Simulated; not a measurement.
Cell and atoms are relaxed with the symmetry kept. Start:

```cif
data_structure
_symmetry_space_group_name_H-M 'P 1'
_symmetry_Int_Tables_number 1
_cell_length_a 7.8517
_cell_length_b 7.8517
_cell_length_c 7.8517
_cell_angle_alpha 32.521
_cell_angle_beta 32.521
_cell_angle_gamma 32.521
_cell_volume 124.40
loop_
_atom_site_label
_atom_site_type_symbol
_atom_site_fract_x
_atom_site_fract_y
_atom_site_fract_z
_atom_site_occupancy
Ca1 Ca 0.23130 0.23130 0.23130 1
Ca2 Ca 0.76870 0.76870 0.76870 1
As1 As 0.50000 0.50000 0.50000 1
I1 I 0.00000 0.00000 0.00000 1
```

These are results of DFT PBE, scalar-relativistic, plane waves, PAW, not measurements.

Cutoff 420 eV; k points 6×6×6 on the computed 4-atom cell (Γ-centred); Gaussian smearing, width 0.02 eV; no spin polarisation.

Problem. What does it relax to?

Solution. The volume goes up by 0.35 Å³/atom to 31.45 Å³/atom, and the energy falls by 0.5 meV/atom. Final structure:
```
CELL_PARAMETERS angstrom
2.19998 1.27016 7.50335
-2.19998 1.27016 7.50335
0.00000 -2.54031 7.50335
ATOMIC_POSITIONS crystal
Ca 0.23096 0.23096 0.23096
Ca 0.76904 0.76904 0.76904
As 0.50000 0.50000 0.50000
I 0.00000 0.00000 0.00000
```

Course of the relaxation (steps run on the plane waves of an earlier cell, and the basis is chosen afresh near the end, so energy and pressure can step there; trial steps that raised the energy were taken back; energies are free energies):

| step | E − E_final (meV/atom) | largest force component (eV/Å) | P (GPa) | V (Å³/atom) |
| --- | --- | --- | --- | --- |
| 1 | 0.5 | 0.008 | 0.30 | 31.10 |
| 2 | 0.1 | 0.049 | 0.02 | 31.35 |
| 3 | 0.4 | 0.089 | -0.08 | 31.63 |
| 4 | 0.0 | 0.001 | -0.01 | 31.45 |
| 5 | 0.0 | 0.001 | -0.01 | 31.45 |

Time and hardware: a run of the PBE cell relaxation behind this (4 atoms in its input) took 85 s of wall time on one thread of Intel Xeon at 2.5 GHz (Skylake/Cascade Lake), with a peak memory of 0.47 GiB. Command: `dft run input.yaml --threads 1 --pin off --max-ram 2560MiB --backend cpu --events-out ev --progress --plain --runs-dir out`. The host was shared, and the program was a development build.
